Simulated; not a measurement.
**CsPbF3: the cell at several levels of theory**

An exercise on one series of results from a longer session: the logs are not shown, and one member is left open.

Program: an electronic-structure code. PAW datasets, plane waves, zero pressure. (Simulation; spin polarisation is off.)

### Starting point

It is cubic, Pm-3m (No. 221); conventional cell a = 4.831 Å, 22.56 Å³ an atom. Near Cs stand 12 F at 3.42 Å; near Pb stand 6 F at 2.42 Å; near F stand 2 Pb at 2.42 Å and 4 Cs at 3.42 Å.

As a file:

```cif
data_structure
_symmetry_space_group_name_H-M 'Pm-3m'
_symmetry_Int_Tables_number 221
_cell_length_a 4.8314
_cell_length_b 4.8314
_cell_length_c 4.8314
_cell_angle_alpha 90.000
_cell_angle_beta 90.000
_cell_angle_gamma 90.000
_cell_volume 112.78
loop_
_atom_site_label
_atom_site_type_symbol
_atom_site_symmetry_multiplicity
_atom_site_Wyckoff_symbol
_atom_site_fract_x
_atom_site_fract_y
_atom_site_fract_z
_atom_site_occupancy
Cs1 Cs 1 b 0.50000 0.50000 0.50000 1
Pb1 Pb 1 a 0.00000 0.00000 0.00000 1
F1 F 3 d 0.00000 0.50000 0.00000 1
```

The first run:

The input, input.yaml:

```yaml
crystal:
  lattice:
    - [4.83141123, 0.0, 0.0]
    - [0.0, 4.83141123, 0.0]
    - [0.0, 0.0, 4.83141123]
  atoms:
    - { symbol: Cs, position: [0.5, 0.5, 0.5] }
    - { symbol: Pb, position: [0.0, 0.0, 0.0] }
    - { symbol: F, position: [0.0, 0.5, 0.0] }
    - { symbol: F, position: [0.0, 0.0, 0.5] }
    - { symbol: F, position: [0.5, 0.0, 0.0] }
kpoints:
  mp_grid: { grid: [6, 6, 6] }
hamiltonian:
  xc: pbe
scf:
  occupations: { method: fermi_dirac, width: 0.02 }
relax:
  f_tol: 0.005
  cell: {}
```

Command:

```sh
dft run input.yaml --threads 2 --pin off --max-ram 20275MiB --backend cpu --events-out ev --progress --plain --runs-dir out
```

Among the steps run: Relaxation with PBE; Relaxing with r2SCAN; Relaxing with PBEsol; Relaxing with LDA.

One table of the session follows, with a row left open; its other results are not shown here.

It belongs to the step «The cells side by side». 

```
 level  a (Å)  volume (Å³/atom)
   PBE  4.905            23.600
r2SCAN  4.834            22.596
PBEsol  4.815            22.324
   LDA      ?                 ?
```

Q: Estimate the row for LDA from the others.

**Answer.** a (Å): 4.729; volume (Å³/atom): 21.158. In the column «a (Å)» it is the lowest.

What this shows: The first relaxation changed the volume by +4.6 % from the start. LDA gives the smallest cell and PBE the largest; they differ by 11.5 % in volume, a mean of 3.7 % in length.

Wall time of the runs with 5 atoms in the input: PBE relaxation, 7.7 s; LDA relaxation, 8 s; PBEsol relaxation, 8.9 s; r2SCAN relaxation, 13 s. They ran on 2 threads of AMD EPYC 7R13 (Zen 3). The times give a sense of scale, and aren't a controlled comparison. The hosts were shared with other jobs. The program was a development build.
